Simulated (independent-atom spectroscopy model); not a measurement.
Simulated without chemical shifts from Dirac-Slater cross sections, dipole angular factors and TPP-2M paths; analyser transmission is flat. The TPP-2M gap parameter is set to 0, which shortens the paths if the solid is an insulator. Listed are full shells bound by more than 14 eV, with kinetic energy above 150 eV and area above 1 % of the strongest (a doublet is listed only if both partners pass the cuts on binding and kinetic energy, and then whole if its stronger partner passes 1 %); Auger lines and the 2s levels of N, O and F are left out, and shallow levels are bands in real solids. Conditions: photon energy 1486.7 eV, 60° between source and analyser; density 5.51 g/cm³.

Problem. Which composition gives this spectrum?

```csv
binding energy (eV),relative intensity
23.9,14.6
24.9,10.2
30.8,7.2
32.6,3.7
56.4,3.8
83.6,24.3
137.1,7.2
162.5,18.7
163.6,9.5
202.3,39.9
205.0,27.5
230.9,24.7
360.6,43.0
376.1,21.7
466.6,16.5
484.9,100.0
493.2,68.7
714.6,54.7
756.5,25.6
884.7,16.6
```

In this model the signal per atom, relative to the largest, is 1.00 for the peak at 484.9, 0.430 for the peak at 360.6, 0.124 for the peak at 230.9.

A. NbSnS₂
B. Nb₆SnS₈
C. Nb₃SnS₆
D. Nb₂SnS

Solution. A. Assignments: 23.9 Sn 4d5/2, 24.9 Sn 4d3/2, 30.8 Nb 4p3/2, 32.6 Nb 4p1/2, 56.4 Nb 4s, 83.6 Sn 4p, 137.1 Sn 4s, 162.5 S 2p3/2, 163.6 S 2p1/2, 202.3 Nb 3d5/2, 205.0 Nb 3d3/2, 230.9 S 2s, 360.6 Nb 3p3/2, 376.1 Nb 3p1/2, 466.6 Nb 3s, 484.9 Sn 3d5/2, 493.2 Sn 3d3/2, 714.6 Sn 3p3/2, 756.5 Sn 3p1/2, 884.7 Sn 3s. Intensity over signal per atom gives Sn 100.0/1.00 ≈ 100, Nb 43.0/0.430 ≈ 100, S 24.7/0.124 ≈ 200, in the ratio 1 : 1 : 2.
